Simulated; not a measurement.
**Mn2As2O7, several self-consistent solutions**

```
CELL_PARAMETERS angstrom
3.37270 -4.37805 0.00000
3.37270 4.37805 0.00000
-1.05723 0.00000 4.68253
ATOMIC_POSITIONS crystal
Mn 0.30731 0.69269 0.00000
Mn 0.69269 0.30731 0.00000
As 0.77188 0.77188 0.59340
As 0.22812 0.22812 0.40660
O 0.60690 0.60690 0.27920
O 0.39310 0.39310 0.72080
O 0.00000 0.00000 0.50000
O 0.92600 0.60860 0.78360
O 0.39140 0.07400 0.21640
O 0.07400 0.39140 0.21640
O 0.60860 0.92600 0.78360
```

Method: PBE with U_eff = 4.0 eV on Mn d (all-electron-ortho-atomic projectors), PAW datasets, plane waves to 420 eV, 4×4×5 Γ-centred mesh, fermi-dirac occupations of width 0.050 eV. The atoms are fixed and numbered as listed; spin is collinear, without spin-orbit coupling.

Different starts of the self-consistent cycle ended in different solutions. Their moments in μB:

```
state   Mn1    Mn2  other atoms together  size of the net moment a cell
    A  4.21   4.21                  0.23                          10.00
    B  4.21  -4.21                  0.00                           0.00
    C  0.00   0.00                  0.00                           0.00
```

Site moments are taken in small spheres that don't touch (radius about 0.4 of the atom's shortest bond), so those of the magnetic atoms read low, and they needn't add up to the net moment. State C was run without spin polarisation.

**Question.** What is the order in energy at zero smearing?

**Answer.** State B (antiparallel, compensated) is lowest; A (parallel moments) lies 1.1 meV above it, C (without moments) lies 846 meV above it, all counted an atom of the cell.

**Question.** Compare the parallel order A with the antiparallel order B.

**Answer.** Between A and B the moments keep their size (4.21 against 4.21 μB in the mean), so the difference mostly measures the exchange between the flipped sites: the antiparallel order gains 6 meV for each Mn atom. The nearest flipped pair stands 3.37 Å apart. Flipped pairs are linked through O; the widest Mn–O–Mn angle among the nearer links is 106°, at 3.52 Å between the metal atoms.

**Question.** How much does the cell gain by forming moments?

**Answer.** 846 meV an atom of the cell, or 4654 meV for each Mn atom, against state C, which has none. A run without spin would miss this and give wrong energies and forces. That state isn't the paramagnet, which keeps its moments, so this is no ordering energy, and a U raises it further by its penalty on part-filled orbitals.

The cell is that of a Crystallography Open Database entry, unchanged.

Caveats: only orders that fit this cell and collinear spins were tried, so the true order may need a larger cell or canted moments; atoms and cell are not relaxed, and each state would relax in its own way; the U is a value in common use, not computed for this crystal; the k mesh is coarse, so differences of a few meV are uncertain where a state is a metal; at this level the entry's cell stands at +10 GPa (positive in compression); one start a pattern, so a lower state of the same pattern may exist; the atoms stand off equilibrium, with forces up to 0.9 eV/Å.
